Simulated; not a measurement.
## HfTe$_{2}$: a prediction, then the measurements

Computed with DFT PBE, scalar-relativistic, plane waves, PAW.

Settings: cutoff 420 eV, Γ-centred mesh 12×12×8 on the computed 3-atom cell, Gaussian smearing of 0.10 eV; no spin polarisation.

Relaxed structure:

```
CELL_PARAMETERS angstrom
3.97605 0.00000 0.00000
-1.98803 3.44336 0.00000
0.00000 0.00000 7.19645
ATOMIC_POSITIONS crystal
Hf 0.00000 0.00000 0.00000
Te 0.33333 0.66667 0.24629
Te 0.66667 0.33333 0.75371
```

| Item | Value |
| --- | --- |
| Space group | P-3m1 (No. 164) |
| Volume per atom | 32.84 Å³ |
| Formation energy from the elements' standard states (uncorrected) | -0.826 eV/atom |
| Kohn–Sham band gap | none (metal) |
| Density of states at the Fermi level | 0.5 states/eV per cell |
| Orbital (Löwdin) character within 0.5 eV of the Fermi level | Hf 5d 57 %, Te 5p 38 % |
| Bader charge by site (e) | Hf (1 in the cell) 1.69, Te (2 in the cell) -0.85 |

Spin-orbit coupling is left out, which matters for the bands of heavy elements. The cell holds layers, chains or molecules and no dispersion correction was added, so their binding is poorly described.

**Against measurements.**

Measured lattice constant a of HfTe2: 3.951 Å (a printed reference work (data compilation)). This calculation gives 3.976 Å (+0.6 %). A measured lattice constant c of HfTe2 is 6.659 Å (a printed reference work (data compilation)); the calculated 7.196 Å exceeds it by 8.1 %. The calculation is for 0 K without zero-point motion.

It was relaxed from a Materials Project cell. Löwdin shares on free-atom orbitals overweight diffuse shells.

Wall times with 3 atoms in the input, where recorded: PBE single point, 45 s; PBE cell relaxation, 72 s. They ran on one thread of AMD EPYC 9R45 (Zen 5). Launch command: `dft run input.yaml --threads 1 --pin off --max-ram 2560MiB --backend cpu --events-out ev --progress --plain --runs-dir out`. Each time covers all that its run computed. The hosts were shared, and the program was a development build.
